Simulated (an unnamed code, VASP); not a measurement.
TePt in VASP and in the unnamed code

The input INCAR:

```
PREC     = Accurate       # precision mode
ENCUT    = 500            # plane-wave cutoff, eV
EDIFF    = 1E-6           # SCF threshold, eV
ISMEAR   = 0              # smearing method
SIGMA    = 0.05           # smearing width, eV
LREAL    = F              # projectors in reciprocal space
LASPH    = T              # aspherical terms in the spheres
NELM     = 80             # most SCF steps
ALGO     = Normal         # electronic algorithm
ISIF     = 2              # what is computed and relaxed
LWAVE    = F              # write WAVECAR
LCHARG   = F              # write CHGCAR
GGA      = PS             # functional
```

The input KPOINTS:

```
Automatic mesh
0
Gamma
  8 8 8
```

Contents of POSCAR:

```
TePt
1.0
    1.9815661262      1.1440577364      6.6610334788
   -1.9815661262      1.1440577364      6.6610334788
    0.0000000000     -2.2881154728      6.6610334788
Pt Te
2 2
Direct
    0.1296666667      0.1296666667      0.1296666667
    0.8703333333      0.8703333333      0.8703333333
    0.4020000000      0.4020000000      0.4020000000
    0.5980000000      0.5980000000      0.5980000000
```

input.yaml

```yaml
crystal:
  lattice:
    - [1.9815661262, 1.1440577364, 6.6610334788]
    - [-1.9815661262, 1.1440577364, 6.6610334788]
    - [0.0, -2.2881154728, 6.6610334788]
  atoms:
    - { symbol: Pt, position: [0.1296666667, 0.1296666667, 0.1296666667] }
    - { symbol: Pt, position: [0.8703333333, 0.8703333333, 0.8703333333] }
    - { symbol: Te, position: [0.402, 0.402, 0.402] }
    - { symbol: Te, position: [0.598, 0.598, 0.598] }
hamiltonian:
  xc: pbesol
  pseudopotentials: { kind: paw }
kpoints:
  mp_grid: { grid: [8, 8, 8] }
scf:
  occupations: { method: gaussian, width: 0.05 }
output:
  forces: true
  stress: true
  eigenvalues: true
```

Alike in both runs: task single point; functional PBEsol; k mesh 8 × 8 × 8; occupations gaussian, width 0.05 eV; no spin polarisation.

|  | VASP | unnamed code |
| --- | --- | --- |
| version | VASP 6.6.1 | unnamed code |
| potentials or method | VASP PAW PBE potentials, release 64 (Pt, Te) | unnamed-code PAW |
| plane-wave cutoff (eV) | 500 | 420 |
| valence electrons in the cell | 32 | 68 |

The unnamed code gave:

```
gap on the k mesh at the Fermi level (eV)       : none
pressure (GPa)                                  : -0.4
largest component of the traceless stress (GPa) : 0.26
rms of the force components (eV/Å)              : 0.082
```

Task: Estimate VASP's values.

Result: gap on the k mesh at the Fermi level (eV): none; pressure (GPa): -0.5; largest component of the traceless stress (GPa): 0.23; rms of the force components (eV/Å): 0.082.

Atom by atom the forces differ by 0.004 eV/Å (rms over components). A gap of «none» marks a metal or a gap that the smearing closes. The two sets of potentials don't hold the same shells in valence.

Caveats: the PAW data sets were made with another functional, which shifts forces and pressure a little (VASP); the PAW data sets come from PBE, with cores solved anew for the run's functional, which leaves a small shift of forces and pressure (unnamed code). The runs have no spin-orbit coupling, so splittings on Pt, Te are missing.

Run times:

|  | VASP | unnamed code |
| --- | --- | --- |
| wall time | not given | 3.5 s |
| run on | 1 core | 2 threads |
| processor | AMD EPYC 7R13 (Zen 3) | Intel Xeon 6975P-C (Granite Rapids) |
| launch command | `mpirun -np 1 vasp_std > vasp.out` | `dft run input.yaml --threads 2 --pin off --max-ram 5632MiB --backend cpu --events-out ev --progress --plain --runs-dir out` |

Each time is that of a single run on a host shared with other jobs, which can slow it. A time includes anything else that the run computed. The unnamed code was a development build.
